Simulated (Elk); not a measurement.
Bands of LiGa

```yaml
crystal:
  lattice:
    - [0.00000, 3.08450, 3.08450]
    - [3.08450, 0.00000, 3.08450]
    - [3.08450, 3.08450, 0.00000]
  atoms:
    - { symbol: Li, position: [0.00000, 0.00000, 0.00000] }
    - { symbol: Li, position: [0.25000, 0.25000, 0.25000] }
    - { symbol: Ga, position: [0.50000, 0.50000, 0.50000] }
    - { symbol: Ga, position: [0.75000, 0.75000, 0.75000] }
```

Atoms are numbered in the order listed.

The cell comes from COD entry 1540165, which wasn't checked; take it as a given geometry.

These are results of DFT, PBE, all-electron APW+lo, Dirac cores, scalar-relativistic bands in Elk 11.2.3 with local patches, not measurements.

The runs use a Γ-centred 8×8×8 k mesh, Fermi–Dirac smearing of 0.0544 eV, R·Kmax = 8 on the mean sphere radius, lmax = 10, no spin polarisation; no run of a second program bears this one out, and levels, gaps and moments can depend on Elk's basis and start.

Points in fractions of the reciprocal vectors of this cell: Γ (0, 0, 0), X (0.5, 0, 0.5), U (0.625, 0.25, 0.625), K (0.375, 0.375, 0.75), L (0.5, 0.5, 0.5), W (0.5, 0.25, 0.75). The path joins them by straight lines in the order Γ–X–U–K–Γ–L–W–X; legs that retrace an earlier one aren't tabulated. Energies are in eV from the Fermi level.

List the levels at L between -20 and 10 eV.

-15.58 (×2), -15.54, -15.49 (×2), -15.33, -15.32 (×2), -15.25 (×2), -8.84, -6.36, -1.03 (×2), -0.03, 0.91 (×2), 5.00, 7.76 (×2), 8.06, 8.40 (×2), 9.90.

List the levels at K between -20 and 10 eV.

-15.61, -15.59, -15.52, -15.45, -15.41, -15.40, -15.39, -15.33, -15.24, -15.22, -7.70, -6.78, -4.18, -2.82, 0.11, 2.45, 5.35, 5.69, 6.02, 6.69, 8.30.

List the levels at X between -20 and 10 eV.

-15.59 (×2), -15.53 (×2), -15.39 (×2), -15.33 (×2), -15.24 (×2), -7.28 (×2), -3.32 (×2), 0.00 (×2), 7.54 (×2), 7.94 (×2), 9.96 (×2).

What is the band gap?

none: bands cross the Fermi level, a metal.

Time and hardware: the Elk run behind this (4 atoms in its input) took 2.6 min of wall time on one thread of Intel Xeon Platinum 8259CL (Skylake/Cascade Lake). Command: `OMP_NUM_THREADS=1 elk`. The host was shared with other jobs.
